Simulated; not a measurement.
Input for the program (plane-wave DFT, PAW):

```yaml
crystal:
  lattice:
    - [3.961, 0.0, 0.0]
    - [0.0, 3.961, 0.0]
    - [0.0, 0.0, 6.238]
  atoms:
    - { symbol: Mg, position: [0.5, 0.0, 0.25] }
    - { symbol: Mg, position: [0.0, 0.5, 0.75] }
    - { symbol: Cu, position: [0.0, 0.0, 0.0] }
    - { symbol: Cu, position: [0.5, 0.5, 0.0] }
    - { symbol: As, position: [0.5, 0.0, 0.665] }
    - { symbol: As, position: [0.0, 0.5, 0.335] }
basis:
  ecutwfc: 420
kpoints:
  mp_grid: { grid: [6, 6, 4] }
hamiltonian:
  xc: pbe
scf:
  occupations: { method: gaussian, width: 0.1 }
output:
  forces: true
  stress: true
  eigenvalues: true
relax:
  adjacent_minimum: "off"
  f_tol: 0.05
  max_steps: 80
  cell: { stress_tol: 0.5 }
```

Launched with
```bash
dft run input.yaml --threads 2 --pin off --max-ram 4096MiB --backend cpu --events-out ev --progress --plain --runs-dir out
```

Level of theory: DFT PBE, scalar-relativistic, plane waves, PAW.

Abridged output (iterations and final results):

```
SCF iter   1: F=—  HF=-26810.319007 eV  |F-HF|=—  |Δ(HF+E_count)|=         —  Δρ=2.91e-3  dr2=2.33e-2  ethr=1.77e-3  ⟨swp⟩=6.1  Hψ=5349  notcnv=0  defer=8
SCF iter   2: F=—  HF=-26810.316734 eV  |F-HF|=—  |Δ(HF+E_count)|=   2.27e-3  Δρ=1.74e-3  dr2=7.91e-3  ethr=2.65e-5  ⟨swp⟩=2.1  Hψ=2499  notcnv=0  defer=9
SCF iter   3: F=—  HF=-26810.315185 eV  |F-HF|=—  |Δ(HF+E_count)|=   1.55e-3  Δρ=8.97e-4  dr2=5.41e-4  ethr=8.99e-6  ⟨swp⟩=2.1  Hψ=2165  notcnv=0  defer=9
SCF iter   4: F=—  HF=-26810.315010 eV  |F-HF|=—  |Δ(HF+E_count)|=   1.75e-4  Δρ=2.31e-4  dr2=6.55e-5  ethr=6.14e-7  ⟨swp⟩=2.3  Hψ=2591  notcnv=0  defer=9
SCF iter   5: F=—  HF=-26810.314988 eV  |F-HF|=—  |Δ(HF+E_count)|=   2.20e-5  Δρ=7.06e-5  dr2=8.35e-6  ethr=7.45e-8  ⟨swp⟩=2.0  Hψ=2204  notcnv=0  defer=9
SCF iter   6: F=—  HF=-26810.314986 eV  |F-HF|=—  |Δ(HF+E_count)|=   1.83e-6  Δρ=3.44e-5  dr2=7.33e-7  ethr=9.48e-9  ⟨swp⟩=2.0  Hψ=2369  notcnv=0  defer=9
SCF iter   7: F=-26810.314986 eV  HF=-26810.314986 eV  |F-HF|=3.29e-9  |Δ(HF+E_count)|=   2.36e-7  Δρ=8.63e-6  dr2=7.10e-8  ethr=1.14e-10  ⟨swp⟩=10.1  Hψ=7343  notcnv=0
SCF 1 converged in 7 iterations: F = -26810.314986 eV  dr2 = 7.10e-8
relax step   1: F+E_penalty+E_count = -26810.31498586 eV  Δ(F+E_penalty+E_count) = +0.000e0 eV  max|allowed force component| = 2.622e0 eV/Å  Δτ_max = 0.0000 Å  P = +4.408 GPa  Ω = 97.871 Å³  (7 SCF iters, dr2 threshold 1.00e-7 eV, accepted)
Crystal: 6 atoms, lattice volume = 99.163 Å³
Basis set: ecut = 420 eV, 1949 PW (Γ), exchange–correlation on 54×54×90 points (8 copies of the dense FFT grid, shifted against one another)
Initial density: handed on by an earlier stage of this run
Initial wavefunctions: those handed on with the density
SCF iter   1: F=—  HF=-26811.432057 eV  |F-HF|=—  |Δ(HF+E_count)|=         —  Δρ=1.23e-2  dr2=2.58e-1  ethr=2.93e-4  ⟨swp⟩=1.2  Hψ=6923  notcnv=0
SCF iter   2: F=—  HF=-26811.390914 eV  |F-HF|=—  |Δ(HF+E_count)|=   4.11e-2  Δρ=6.82e-3  dr2=6.92e-2  ethr=2.93e-4  ⟨swp⟩=2.0  Hψ=1871  notcnv=0
SCF iter   3: F=—  HF=-26811.377976 eV  |F-HF|=—  |Δ(HF+E_count)|=   1.29e-2  Δρ=1.29e-3  dr2=2.06e-3  ethr=7.86e-5  ⟨swp⟩=2.0  Hψ=2699  notcnv=0
SCF iter   4: F=—  HF=-26811.377609 eV  |F-HF|=—  |Δ(HF+E_count)|=   3.67e-4  Δρ=7.69e-4  dr2=5.77e-4  ethr=2.35e-6  ⟨swp⟩=2.0  Hψ=2489  notcnv=0
SCF iter   5: F=—  HF=-26811.377490 eV  |F-HF|=—  |Δ(HF+E_count)|=   1.19e-4  Δρ=3.31e-4  dr2=8.49e-5  ethr=6.56e-7  ⟨swp⟩=2.9  Hψ=2864  notcnv=0
SCF iter   6: F=—  HF=-26811.377469 eV  |F-HF|=—  |Δ(HF+E_count)|=   2.12e-5  Δρ=8.93e-5  dr2=9.39e-6  ethr=9.64e-8  ⟨swp⟩=2.0  Hψ=2415  notcnv=0
SCF iter   7: F=—  HF=-26811.377467 eV  |F-HF|=—  |Δ(HF+E_count)|=   2.01e-6  Δρ=2.53e-5  dr2=7.58e-7  ethr=1.07e-8  ⟨swp⟩=2.0  Hψ=2416  notcnv=0
SCF iter   8: F=-26811.377466 eV  HF=-26811.377466 eV  |F-HF|=1.18e-8  |Δ(HF+E_count)|=   1.15e-7  Δρ=7.93e-6  dr2=4.69e-8  ethr=6.82e-10  ⟨swp⟩=5.9  Hψ=6561  notcnv=0
SCF 2 converged in 8 iterations: F = -26811.377466 eV  dr2 = 4.69e-8
relax step   2: F+E_penalty+E_count = -26811.37746646 eV  Δ(F+E_penalty+E_count) = -1.062e0 eV  max|allowed force component| = 1.692e0 eV/Å  Δτ_max = 0.1984 Å  P = +2.384 GPa  Ω = 99.163 Å³  energy of the carried Pulay correction = -3.073e-4 eV  (8 SCF iters, dr2 threshold 6.00e-7 eV, accepted)
Crystal: 6 atoms, lattice volume = 99.961 Å³
Basis set: ecut = 420 eV, 1973 PW (Γ), exchange–correlation on 54×54×90 points (8 copies of the dense FFT grid, shifted against one another)
SCF iter   1: F=—  HF=-26812.155365 eV  |F-HF|=—  |Δ(HF+E_count)|=         —  Δρ=1.35e-2  dr2=3.16e-1  ethr=3.58e-4  ⟨swp⟩=1.1  Hψ=7041  notcnv=0
SCF iter   2: F=—  HF=-26812.115048 eV  |F-HF|=—  |Δ(HF+E_count)|=   4.03e-2  Δρ=8.23e-3  dr2=1.22e-1  ethr=3.58e-4  ⟨swp⟩=2.0  Hψ=1860  notcnv=0
SCF iter   3: F=—  HF=-26812.121249 eV  |F-HF|=—  |Δ(HF+E_count)|=   6.20e-3  Δρ=1.49e-2  dr2=1.57e-1  ethr=1.39e-4  ⟨swp⟩=2.1  Hψ=3064  notcnv=0  defer=2
SCF iter   4: F=—  HF=-26812.085467 eV  |F-HF|=—  |Δ(HF+E_count)|=   3.58e-2  Δρ=1.41e-3  dr2=2.28e-3  ethr=1.39e-4  ⟨swp⟩=2.0  Hψ=2431  notcnv=0  defer=74
SCF iter   5: F=—  HF=-26812.085543 eV  |F-HF|=—  |Δ(HF+E_count)|=   7.59e-5  Δρ=6.42e-4  dr2=6.82e-4  ethr=2.59e-6  ⟨swp⟩=2.3  Hψ=2342  notcnv=0  defer=74
SCF iter   6: F=—  HF=-26812.085328 eV  |F-HF|=—  |Δ(HF+E_count)|=   2.14e-4  Δρ=1.96e-4  dr2=9.91e-5  ethr=7.75e-7  ⟨swp⟩=2.0  Hψ=2243  notcnv=0  defer=74
SCF iter   7: F=—  HF=-26812.085389 eV  |F-HF|=—  |Δ(HF+E_count)|=   6.04e-5  Δρ=3.03e-4  dr2=8.42e-5  ethr=1.13e-7  ⟨swp⟩=2.0  Hψ=1992  notcnv=0  defer=74
SCF iter   8: F=—  HF=-26812.085379 eV  |F-HF|=—  |Δ(HF+E_count)|=   1.00e-5  Δρ=3.62e-5  dr2=1.86e-6  ethr=9.57e-8  ⟨swp⟩=2.0  Hψ=1889  notcnv=0  defer=74
SCF iter   9: F=-26812.085379 eV  HF=-26812.085379 eV  |F-HF|=5.08e-8  |Δ(HF+E_count)|=   6.82e-7  Δρ=2.27e-5  dr2=4.08e-7  ethr=6.82e-10  ⟨swp⟩=9.0  Hψ=6953  notcnv=0
SCF 3 converged in 9 iterations: F = -26812.085379 eV  dr2 = 4.08e-7
relax step   3: F+E_penalty+E_count = -26812.08537923 eV  Δ(F+E_penalty+E_count) = -7.079e-1 eV  max|allowed force component| = 8.085e-1 eV/Å  Δτ_max = 0.1950 Å  P = +1.563 GPa  Ω = 99.961 Å³  energy of the carried Pulay correction = -4.952e-4 eV  (9 SCF iters, dr2 threshold 6.00e-7 eV, accepted)
Crystal: 6 atoms, lattice volume = 101.497 Å³
Basis set: ecut = 420 eV, 1989 PW (Γ), exchange–correlation on 54×54×90 points (8 copies of the dense FFT grid, shifted against one another)
SCF iter   1: F=—  HF=-26812.376062 eV  |F-HF|=—  |Δ(HF+E_count)|=         —  Δρ=1.25e-2  dr2=2.92e-1  ethr=3.44e-4  ⟨swp⟩=1.1  Hψ=7501  notcnv=0
SCF iter   2: F=—  HF=-26812.338602 eV  |F-HF|=—  |Δ(HF+E_count)|=   3.75e-2  Δρ=7.55e-3  dr2=1.38e-1  ethr=3.32e-4  ⟨swp⟩=2.0  Hψ=1812  notcnv=0
SCF iter   3: F=—  HF=-26812.308514 eV  |F-HF|=—  |Δ(HF+E_count)|=   3.01e-2  Δρ=1.73e-3  dr2=5.67e-3  ethr=1.57e-4  ⟨swp⟩=2.0  Hψ=2761  notcnv=0
SCF iter   4: F=—  HF=-26812.308280 eV  |F-HF|=—  |Δ(HF+E_count)|=   2.34e-4  Δρ=2.53e-3  dr2=4.14e-3  ethr=6.45e-6  ⟨swp⟩=2.0  Hψ=2449  notcnv=0
SCF iter   5: F=—  HF=-26812.307535 eV  |F-HF|=—  |Δ(HF+E_count)|=   7.45e-4  Δρ=8.55e-4  dr2=1.14e-3  ethr=4.70e-6  ⟨swp⟩=2.0  Hψ=2042  notcnv=0
SCF iter   6: F=—  HF=-26812.307251 eV  |F-HF|=—  |Δ(HF+E_count)|=   2.84e-4  Δρ=2.63e-4  dr2=2.32e-4  ethr=1.29e-6  ⟨swp⟩=2.1  Hψ=2347  notcnv=0
SCF iter   7: F=—  HF=-26812.307213 eV  |F-HF|=—  |Δ(HF+E_count)|=   3.79e-5  Δρ=1.60e-4  dr2=3.70e-5  ethr=2.64e-7  ⟨swp⟩=2.0  Hψ=1881  notcnv=0
SCF iter   8: F=—  HF=-26812.307213 eV  |F-HF|=—  |Δ(HF+E_count)|=   6.51e-7  Δρ=8.37e-5  dr2=6.49e-6  ethr=4.21e-8  ⟨swp⟩=2.1  Hψ=2047  notcnv=0
SCF iter   9: F=-26812.307212 eV  HF=-26812.307212 eV  |F-HF|=1.22e-7  |Δ(HF+E_count)|=   6.49e-7  Δρ=1.54e-5  dr2=1.82e-7  ethr=6.82e-10  ⟨swp⟩=6.0  Hψ=7241  notcnv=0
SCF 4 converged in 9 iterations: F = -26812.307212 eV  dr2 = 1.82e-7
relax step   4: F+E_penalty+E_count = -26812.30721221 eV  Δ(F+E_penalty+E_count) = -2.218e-1 eV  max|allowed force component| = 2.192e-1 eV/Å  Δτ_max = 0.1763 Å  P = +0.295 GPa  Ω = 101.497 Å³  energy of the carried Pulay correction = -8.525e-4 eV  (9 SCF iters, dr2 threshold 6.00e-7 eV, accepted)
Crystal: 6 atoms, lattice volume = 101.870 Å³
Basis set: ecut = 420 eV, 2005 PW (Γ), exchange–correlation on 54×54×90 points (8 copies of the dense FFT grid, shifted against one another)
SCF iter   1: F=—  HF=-26812.325168 eV  |F-HF|=—  |Δ(HF+E_count)|=         —  Δρ=3.57e-3  dr2=1.43e-2  ethr=1.63e-5  ⟨swp⟩=1.3  Hψ=6761  notcnv=0
SCF iter   2: F=—  HF=-26812.323409 eV  |F-HF|=—  |Δ(HF+E_count)|=   1.76e-3  Δρ=1.78e-3  dr2=6.99e-3  ethr=1.63e-5  ⟨swp⟩=1.1  Hψ=1604  notcnv=0
SCF iter   3: F=—  HF=-26812.322500 eV  |F-HF|=—  |Δ(HF+E_count)|=   9.09e-4  Δρ=1.16e-3  dr2=1.80e-3  ethr=7.94e-6  ⟨swp⟩=2.1  Hψ=1984  notcnv=0
SCF iter   4: F=—  HF=-26812.321984 eV  |F-HF|=—  |Δ(HF+E_count)|=   5.16e-4  Δρ=4.46e-4  dr2=4.22e-4  ethr=2.04e-6  ⟨swp⟩=2.0  Hψ=2235  notcnv=0
SCF iter   5: F=—  HF=-26812.321882 eV  |F-HF|=—  |Δ(HF+E_count)|=   1.02e-4  Δρ=7.92e-5  dr2=1.42e-5  ethr=4.79e-7  ⟨swp⟩=1.9  Hψ=2121  notcnv=0
SCF iter   6: F=—  HF=-26812.321884 eV  |F-HF|=—  |Δ(HF+E_count)|=   1.93e-6  Δρ=4.18e-5  dr2=2.74e-6  ethr=1.62e-8  ⟨swp⟩=2.0  Hψ=2027  notcnv=0
SCF iter   7: F=-26812.321884 eV  HF=-26812.321884 eV  |F-HF|=2.18e-7  |Δ(HF+E_count)|=   6.14e-8  Δρ=1.07e-5  dr2=1.69e-7  ethr=6.82e-10  ⟨swp⟩=6.6  Hψ=6936  notcnv=0
SCF 5 converged in 7 iterations: F = -26812.321884 eV  dr2 = 1.69e-7
relax step   5: F+E_penalty+E_count = -26812.32188396 eV  Δ(F+E_penalty+E_count) = -1.467e-2 eV  max|allowed force component| = 4.168e-2 eV/Å  Δτ_max = 0.0460 Å  P = -0.384 GPa  Ω = 101.870 Å³  energy of the carried Pulay correction = -9.385e-4 eV  (7 SCF iters, dr2 threshold 6.00e-7 eV, accepted)
Crystal: 6 atoms, lattice volume = 101.258 Å³
Basis set: ecut = 420 eV, 1997 PW (Γ), exchange–correlation on 54×54×90 points (8 copies of the dense FFT grid, shifted against one another)
SCF iter   1: F=—  HF=-26812.323903 eV  |F-HF|=—  |Δ(HF+E_count)|=         —  Δρ=1.45e-3  dr2=2.83e-3  ethr=3.36e-6  ⟨swp⟩=2.0  Hψ=6570  notcnv=0
SCF iter   2: F=—  HF=-26812.323613 eV  |F-HF|=—  |Δ(HF+E_count)|=   2.90e-4  Δρ=4.83e-4  dr2=6.79e-4  ethr=3.21e-6  ⟨swp⟩=2.0  Hψ=1770  notcnv=0
SCF iter   3: F=—  HF=-26812.323509 eV  |F-HF|=—  |Δ(HF+E_count)|=   1.04e-4  Δρ=3.83e-4  dr2=3.35e-4  ethr=7.72e-7  ⟨swp⟩=2.0  Hψ=1928  notcnv=0
SCF iter   4: F=—  HF=-26812.323437 eV  |F-HF|=—  |Δ(HF+E_count)|=   7.22e-5  Δρ=1.02e-4  dr2=2.00e-5  ethr=3.80e-7  ⟨swp⟩=2.0  Hψ=1911  notcnv=0
SCF iter   5: F=—  HF=-26812.323434 eV  |F-HF|=—  |Δ(HF+E_count)|=   3.05e-6  Δρ=2.21e-5  dr2=1.31e-6  ethr=2.27e-8  ⟨swp⟩=2.1  Hψ=2422  notcnv=0
SCF iter   6: F=-26812.323434 eV  HF=-26812.323434 eV  |F-HF|=2.91e-7  |Δ(HF+E_count)|=   8.71e-8  Δρ=1.61e-5  dr2=5.40e-7  ethr=6.82e-10  ⟨swp⟩=6.2  Hψ=6617  notcnv=0
SCF 6 converged in 6 iterations: F = -26812.323434 eV  dr2 = 5.40e-7
relax step   6: F+E_penalty+E_count = -26812.32343374 eV  Δ(F+E_penalty+E_count) = -1.550e-3 eV  max|allowed force component| = 1.705e-2 eV/Å  Δτ_max = 0.0091 Å  P = +0.085 GPa  Ω = 101.258 Å³  energy of the carried Pulay correction = -7.973e-4 eV  (6 SCF iters, dr2 threshold 6.00e-7 eV, accepted)
Initial wavefunctions: pseudopotential atomic-orbital guess (no wavefunctions were taken with the density)
SCF iter   1: F=—  HF=-26812.323261 eV  |F-HF|=—  |Δ(HF+E_count)|=         —  Δρ=3.86e-4  dr2=3.62e-6  ethr=4.56e-8  ⟨swp⟩=3.2  Hψ=9571  notcnv=0
SCF iter   2: F=—  HF=-26812.323982 eV  |F-HF|=—  |Δ(HF+E_count)|=   7.20e-4  Δρ=1.97e-4  dr2=1.34e-6  ethr=4.11e-9  ⟨swp⟩=2.0  Hψ=2412  notcnv=0
SCF iter   3: F=—  HF=-26812.324232 eV  |F-HF|=—  |Δ(HF+E_count)|=   2.50e-4  Δρ=3.84e-5  dr2=2.79e-7  ethr=1.52e-9  ⟨swp⟩=2.0  Hψ=1976  notcnv=0
SCF iter   4: F=—  HF=-26812.324240 eV  |F-HF|=—  |Δ(HF+E_count)|=   8.27e-6  Δρ=4.33e-6  dr2=8.15e-8  ethr=3.17e-10  ⟨swp⟩=2.0  Hψ=1998  notcnv=0
SCF iter   5: F=—  HF=-26812.324240 eV  |F-HF|=—  |Δ(HF+E_count)|=   1.59e-9  Δρ=4.94e-6  dr2=4.16e-8  ethr=9.26e-11  ⟨swp⟩=2.0  Hψ=2417  notcnv=0
SCF iter   6: F=-26812.324240 eV  HF=-26812.324240 eV  |F-HF|=1.03e-9  |Δ(HF+E_count)|=   1.24e-8  Δρ=1.53e-6  dr2=5.04e-9  ethr=6.82e-12  ⟨swp⟩=3.2  Hψ=6092  notcnv=0
SCF 7 converged in 6 iterations: F = -26812.324240 eV  dr2 = 5.04e-9
SCF converged after 6 iterations
Free energy (F): -26812.324240 eV
Harris-Foulkes:  -26812.324240 eV  (|F-HF|=1.03e-9)
Internal energy: -26812.321963 eV  (E = F + TS)
E sigma→0 (E₀):  -26812.323101 eV
Entropy (-TS):   -0.002277 eV (-0.380 meV/atom)
Fermi energy:    11.803816 eV
--- Per-component energies (eV) ---
  E_band       = -1974.501183
  E_kinetic    = 960.420294
  E_local      = -17456.386735  (includes V_loc(G=0)·N_el)
  E_nonlocal   = -360.631942
  E_hartree    = 7930.873183
  E_xc         = -396.059527
  E_vxc        = -465.390217  (∫ρ·V_xc dr)
  E_paw        = -7591.052922  (= ΣΔE_a)
  E_vpaw       = -514.268000  (= ΣTr[D̂ρ^β])
  E_aug_tail   = 0.000600  (compensation charges beyond the density's cutoff)
  E_ewald      = -9899.484915
  E_smearing   = -0.002277  (= −TS)
--- Forces (eV/Å), atoms counted from 1 ---
  atom   1  Mg     0.00000000     0.00000000    -0.01734388
  atom   2  Mg     0.00000000     0.00000000     0.01734388
  atom   3  Cu     0.00000000     0.00000000     0.00000000
  atom   4  Cu     0.00000000     0.00000000     0.00000000
  atom   5  As     0.00000000     0.00000000    -0.00078254
  atom   6  As     0.00000000     0.00000000     0.00078254
--- Stress (GPa, compression-positive) ---
        0.002572       0.000000       0.000000
        0.000000       0.002572       0.000000
        0.000000       0.000000       0.244422
  P = ⅓ Tr σ = 0.0832 GPa (0.832 kbar)
--- Band table (eV; the first three rows and the last of 30) ---
  k-point 0: bands = ["-101.4776", "-101.4757", "-65.0614", "-65.0612", "-58.8697", "-58.8670", "-58.8653", "-58.8653", "-58.8508", "-58.8508", "-31.8184", "-31.8184", "-31.8167", "-31.8167", "-31.8132", "-31.8107", "-24.0106", "-24.0103", "-24.0058", "-24.0058", "-24.0051", "-24.0051", "-23.9956", "-23.9952", "-23.9941", "-23.9937", "-1.1908", "0.3069", "5.0172", "6.8586", "7.2252", "7.2252", "7.6027", "8.1013", "8.1013", "8.2852", "8.3289", "8.7971", "9.0273", "9.0273", "9.1489", "10.3423", "11.2937", "11.8316", "11.8316", "12.7715", "13.1196", "14.9885", "15.0629", "15.0629", "17.9096", "18.2167", "18.2515"]
  k-point 1: bands = ["-101.4776", "-101.4757", "-65.0614", "-65.0612", "-58.8697", "-58.8670", "-58.8653", "-58.8653", "-58.8508", "-58.8508", "-31.8184", "-31.8184", "-31.8167", "-31.8167", "-31.8132", "-31.8108", "-24.0105", "-24.0103", "-24.0057", "-24.0057", "-24.0052", "-24.0052", "-23.9955", "-23.9953", "-23.9940", "-23.9937", "-1.0384", "0.0310", "5.4170", "6.7387", "7.1724", "7.1724", "7.6030", "8.1688", "8.1688", "8.3429", "8.3625", "8.7971", "9.1489", "9.1638", "9.1638", "9.5120", "11.3534", "11.3534", "12.0716", "13.1168", "13.2550", "14.4399", "15.8850", "15.8850", "15.9416", "18.3924", "19.2189"]
  k-point 2: bands = ["-101.4776", "-101.4756", "-65.0614", "-65.0612", "-58.8697", "-58.8670", "-58.8653", "-58.8653", "-58.8508", "-58.8508", "-31.8184", "-31.8184", "-31.8167", "-31.8167", "-31.8131", "-31.8108", "-24.0105", "-24.0103", "-24.0055", "-24.0055", "-24.0054", "-24.0054", "-23.9954", "-23.9954", "-23.9940", "-23.9938", "-0.7490", "-0.3704", "6.1409", "6.2765", "7.1273", "7.1273", "7.6032", "8.2216", "8.2216", "8.3572", "8.5231", "8.7971", "8.9478", "9.1489", "9.3615", "9.3615", "10.8999", "10.8999", "12.5707", "13.3075", "13.6929", "13.6967", "15.5269", "17.1569", "17.1569", "17.1890", "18.0892"]
  k-point 29: bands = ["-101.4766", "-101.4766", "-65.0613", "-65.0613", "-58.8683", "-58.8683", "-58.8667", "-58.8667", "-58.8496", "-58.8496", "-31.8196", "-31.8196", "-31.8173", "-31.8173", "-31.8118", "-31.8118", "-24.0096", "-24.0096", "-24.0058", "-24.0058", "-24.0057", "-24.0057", "-23.9960", "-23.9960", "-23.9918", "-23.9918", "0.6347", "0.6347", "5.6398", "5.6398", "6.8460", "6.8460", "7.4051", "7.4051", "7.7807", "7.7807", "7.9435", "7.9435", "8.4187", "8.4187", "8.5793", "8.5793", "9.4880", "9.4880", "13.8276", "13.8276", "14.9112", "14.9112", "14.9645", "14.9645", "15.5182", "15.5182", "21.7613"]
--- Relaxed structure (6 steps of the walk, 6 accepted, 1 SCFs on fresh bases) ---
  F+E_penalty+E_count = -26812.32423994 eV   max|allowed force component| = 1.734e-2 eV/Å   (the final SCF, on the basis selected at the relaxed cell)
  cell:  # Å, volume = 101.2581 Å³
    - [4.01340973, 0.0, 0.0]
    - [0.0, 4.01340973, 0.0]
    - [0.0, 0.0, 6.28640954]
  atoms:
    - { symbol: Mg, position: [0.5, 0.0, 0.31961784] }
    - { symbol: Mg, position: [0.0, 0.5, 0.68038215] }
    - { symbol: Cu, position: [0.0, 0.0, 0.0] }
    - { symbol: Cu, position: [0.5, 0.5, 0.0] }
    - { symbol: As, position: [0.5, 0.0, 0.74578749] }
    - { symbol: As, position: [0.0, 0.5, 0.25421250] }
```

The relaxation met its thresholds.

The run took 40 s on 2 threads of Intel(R) Xeon(R) Platinum 8259CL CPU @ 2.50GHz (Skylake/Cascade Lake), with other jobs on the host, peak memory 0.63 GiB.

The k mesh is coarse.